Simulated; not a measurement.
Bi4Se3 and a variant

Base: a structure deposited in the COD whose atoms were relaxed with PBE, the cell held.

```
Bi Se
1.0
     2.13500    1.23264   13.33333
    -2.13500    1.23264   13.33333
     0.00000   -2.46529   13.33333
Bi Se
4 3
Direct
  0.14461 0.14461 0.14461
  0.85539 0.85539 0.85539
  0.28726 0.28726 0.28726
  0.71274 0.71274 0.71274
  0.41771 0.41771 0.41771
  0.58229 0.58229 0.58229
  0.00000 0.00000 0.00000
```

Sites (sets of like atoms) are named by element and the number of their first atom in this list.

Computed with an electronic-structure code: DFT, PBE, plane waves and PAW, scalar-relativistic, 420 eV cutoff, Γ-centred 13×13×13 k-points, Fermi–Dirac smearing 0.05 eV.

Question: Variant: z compressed by 1 %, ions relaxed. What happens to the gradients (10²¹ V/m²)?

Answer: 

```json
{"site": "Bi1", "atoms": "1, 2", "V_zz base": "7.43", "η base": "0.00", "V_zz variant": "7.70", "η variant": "0.00"}
{"site": "Bi3", "atoms": "3, 4", "V_zz base": "-4.75", "η base": "0.00", "V_zz variant": "-4.86", "η variant": "0.00"}
{"site": "Se5", "atoms": "5, 6", "V_zz base": "-1.95", "η base": "0.00", "V_zz variant": "-1.99", "η variant": "0.00"}
{"site": "Se7", "atoms": "7", "V_zz base": "2.97", "η base": "0.00", "V_zz variant": "2.65", "η variant": "0.00"}
```

The largest change of V_zz is on Se7, from 2.97 to 2.65. In per cent, |V_zz| changes by +2 to +4 on Bi, -11 on Se (all sites that start above 2).

With no gap above 0.1 eV, as in a metal, the gradients can converge slowly in k. Spin–orbit coupling is left out, which by the program's warning shifts gradients at and beside heavy atoms such as Bi by some per cent, and by up to a factor of two.

Time and hardware: of two timed runs behind this (inputs of 7 atoms), the shorter took 3.3 min of wall time and the longer 5.5 min, on one thread of Intel Xeon 6975P-C (Granite Rapids). Launch command: `dft run input.yaml --threads 1 --pin off --max-ram 3072MiB --backend cpu --events-out ev --progress --plain --runs-dir out`. The hosts were shared with other jobs. The program was a development build.
